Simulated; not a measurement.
Geometry optimisation: input, command and trajectory.

```yaml
crystal:
  lattice:
    - [0.0, 0.0, 6.6411715163]
    - [8.0833077195, 0.0, 0.0]
    - [-4.0416538597, 7.0003498317, 0.0]
  atoms:
    - { symbol: Al, position: [-0.011955875, 0.1666666667, 0.3333333333] }
    - { symbol: Al, position: [-0.0017407357, 0.1660858997, 0.8330429498] }
    - { symbol: Al, position: [-0.0017407357, 0.6669570502, 0.3339141003] }
    - { symbol: Al, position: [-0.0017407357, 0.6669570502, 0.8330429498] }
    - { symbol: Al, position: [0.5050023922, 0.3415033552, 0.1584966448] }
    - { symbol: Al, position: [0.5050023922, 0.3415033552, 0.6830067105] }
    - { symbol: Al, position: [0.5050023922, 0.8169932895, 0.1584966448] }
    - { symbol: Al, position: [0.5032639069, 0.8333333333, 0.6666666667] }
    - { symbol: Se, position: [0.3795060753, 0.1666666667, 0.3333333333] }
    - { symbol: As, position: [0.3732513571, 0.1639906244, 0.8319953122] }
    - { symbol: As, position: [0.3732513571, 0.6680046878, 0.3360093756] }
    - { symbol: As, position: [0.3732513571, 0.6680046878, 0.8319953122] }
    - { symbol: As, position: [0.8767242186, 0.3346247224, 0.1653752776] }
    - { symbol: As, position: [0.8767242186, 0.3346247224, 0.6692494449] }
    - { symbol: As, position: [0.8767242186, 0.8307505551, 0.1653752776] }
    - { symbol: As, position: [0.8774741961, 0.8333333333, 0.6666666667] }
  host:
    lattice:
      - [4.0416538597, 0.0, 0.0]
      - [-2.0208269299, 3.5001749158, 0.0]
      - [0.0, 0.0, 6.6411715163]
    atoms:
      - { symbol: Al, position: [0.3333333333, 0.6666666667, 0.0006951204] }
      - { symbol: Al, position: [0.6666666667, 0.3333333333, 0.5006951204] }
      - { symbol: As, position: [0.3333333333, 0.6666666667, 0.3753048796] }
      - { symbol: As, position: [0.6666666667, 0.3333333333, 0.8753048796] }
total_charge: 1
basis:
  ecutwfc: 420
  xc_grid: 2
kpoints:
  mp_grid: { grid: [2, 2, 2], shift: [0.0, 0.0, 0.0] }
hamiltonian:
  xc: pbe
scf:
  occupations: { method: gaussian, width: 0.01 }
output:
  forces: true
  stress: false
  eigenvalues: true
  charged_corrections:
    defect_position: [0.37530488, 0.16666667, 0.33333333]
    epsilon: [[11.246, 0.0, 0.0], [0.0, 11.246, 0.0], [0.0, 0.0, 12.0316]]
relax:
  adjacent_minimum: "off"
  f_tol: 0.025
  max_steps: 45
```

```bash
dft run input.yaml --threads 4 --pin off --max-ram 8192MiB --backend cpu --events-out ev --progress --plain --runs-dir out
```

These are results of an electronic-structure code, DFT PBE, scalar-relativistic, plane waves, PAW, not measurements.

The cell holds a point defect: Se on a As site (b), charge +1.

Of 4 frames 3 are shown, positions in Å and forces in eV/Å; the SCF threshold varies from step to step.

```xyz
16
Lattice="0.0000 0.0000 6.6412 8.0833 0.0000 0.0000 -4.0417 7.0003 0.0000" Properties=species:S:1:pos:R:3:forces:R:3 pbc="T T T" step=1 free_energy_over_end_meV_per_atom=1.22
Al    0.0000    2.3335   -0.0794    0.0000    0.0000    0.0347
Al   -2.0243    5.8316   -0.0116   -0.0964   -0.0557    0.0460
Al    4.0417    2.3375   -0.0116    0.0000    0.1114    0.0460
Al    2.0243    5.8316   -0.0116    0.0964   -0.0557    0.0460
Al    2.1199    1.1095    3.3538   -0.1978    0.1142    0.0378
Al    0.0000    4.7813    3.3538    0.0000   -0.2284    0.0378
Al    5.9634    1.1095    3.3538    0.1978    0.1142    0.0378
Al    4.0417    4.6669    3.3423    0.0000    0.0000    0.1994
Se    0.0000    2.3335    2.5204    0.0000    0.0000   -0.1522
As   -2.0370    5.8243    2.4788   -0.0313   -0.0181   -0.1011
As    4.0417    2.3522    2.4788    0.0000    0.0362   -0.1011
As    2.0370    5.8243    2.4788    0.0313   -0.0181   -0.1011
As    2.0365    1.1577    5.8225   -0.1398    0.0807    0.0167
As    0.0000    4.6850    5.8225    0.0000   -0.1614    0.0167
As    6.0468    1.1577    5.8225    0.1398    0.0807    0.0167
As    4.0417    4.6669    5.8275    0.0000    0.0000   -0.0799
16
Lattice="0.0000 0.0000 6.6412 8.0833 0.0000 0.0000 -4.0417 7.0003 0.0000" Properties=species:S:1:pos:R:3:forces:R:3 pbc="T T T" step=2 free_energy_over_end_meV_per_atom=0.14
Al    0.0000    2.3335   -0.0898    0.0000    0.0000   -0.0368
Al   -2.0307    5.8279   -0.0059   -0.0322   -0.0186    0.0265
Al    4.0417    2.3448   -0.0059    0.0000    0.0372    0.0265
Al    2.0307    5.8279   -0.0059    0.0322   -0.0186    0.0265
Al    2.0879    1.1280    3.3527    0.0505   -0.0291    0.0077
Al    0.0000    4.7444    3.3527    0.0000    0.0583    0.0077
Al    5.9954    1.1280    3.3527   -0.0505   -0.0291    0.0077
Al    4.0417    4.6669    3.3660    0.0000    0.0000   -0.0358
Se    0.0000    2.3335    2.4684    0.0000    0.0000    0.1056
As   -2.0379    5.8238    2.4824   -0.0040   -0.0023   -0.0132
As    4.0417    2.3532    2.4824    0.0000    0.0046   -0.0132
As    2.0379    5.8238    2.4824    0.0040   -0.0023   -0.0132
As    2.0256    1.1639    5.8256   -0.0146    0.0084   -0.0216
As    0.0000    4.6725    5.8256    0.0000   -0.0169   -0.0216
As    6.0577    1.1639    5.8256    0.0146    0.0084   -0.0216
As    4.0417    4.6669    5.8323    0.0000    0.0000   -0.0312
16
Lattice="0.0000 0.0000 6.6412 8.0833 0.0000 0.0000 -4.0417 7.0003 0.0000" Properties=species:S:1:pos:R:3:forces:R:3 pbc="T T T" step=4 free_energy_over_end_meV_per_atom=0.00
Al    0.0000    2.3335   -0.0810    0.0000    0.0000   -0.0131
Al   -2.0342    5.8259   -0.0079    0.0057    0.0033    0.0067
Al    4.0417    2.3489   -0.0079    0.0000   -0.0065    0.0067
Al    2.0342    5.8259   -0.0079   -0.0057    0.0033    0.0067
Al    2.0953    1.1237    3.3551   -0.0050    0.0029    0.0066
Al    0.0000    4.7529    3.3551    0.0000   -0.0057    0.0066
Al    5.9880    1.1237    3.3551    0.0050    0.0029    0.0066
Al    4.0417    4.6669    3.3559    0.0000    0.0000   -0.0076
Se    0.0000    2.3335    2.4886    0.0000    0.0000    0.0046
As   -2.0379    5.8238    2.4782   -0.0025   -0.0015   -0.0011
As    4.0417    2.3532    2.4782    0.0000    0.0029   -0.0011
As    2.0379    5.8238    2.4782    0.0025   -0.0015   -0.0011
As    2.0242    1.1648    5.8267    0.0071   -0.0041   -0.0050
As    0.0000    4.6707    5.8267    0.0000    0.0082   -0.0050
As    6.0591    1.1648    5.8267   -0.0071   -0.0041   -0.0050
As    4.0417    4.6669    5.8217    0.0000    0.0000   -0.0053
```

The run took 9.1 s on 4 threads of Arm Neoverse V1, on a shared host, peak memory 0.94 GiB.